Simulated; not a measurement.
Ti2CN:

```
CELL_PARAMETERS angstrom
1.51362 0.87389 4.95553
-1.51362 0.87389 4.95553
0.00000 -1.74778 4.95553
ATOMIC_POSITIONS crystal
Ti 0.25077 0.25077 0.25077
Ti 0.74923 0.74923 0.74923
N 0.50000 0.50000 0.50000
C 0.00000 0.00000 0.00000
```

The cell comes from a database or a generator and needn't be the stable form of this composition.

Base run:

| Property | Result |
| --- | --- |
| Program | unnamed code |
| Functional | LDA |
| Potentials or basis | all-electron LAPW, scalar-relativistic |
| Cutoff | 307 eV |
| Density cutoff | 1229 eV |
| Basis error allowed | 0.002 eV/atom |
| k mesh | 10 × 10 × 10 |
| Occupations | fermi-dirac, width 0.05 eV |
| Spin | no spin polarisation |

Its results: pressure -13.0 GPa.

Task: After a change of settings the same cell gave: pressure -1.1 GPa. Which change was it?
A. functional from LDA to PBEsol
B. functional from LDA to PBEsol; basis error allowed from 0.002 eV/atom to 0.001 eV/atom
C. functional from LDA to r2SCAN

Result: C.

Not every run made on this cell is shown here.

Wall-clock times with 4 atoms in the input: PBEsol band structure, 15 s; LDA band structure, 15 s; r2SCAN band structure, 16 s; PBEsol single point, 29 s. They ran on 2 threads of Arm Neoverse V2 or Intel Xeon 6975P-C (Granite Rapids). This isn't a like-for-like benchmark. The hosts were shared, and the program was a development build.
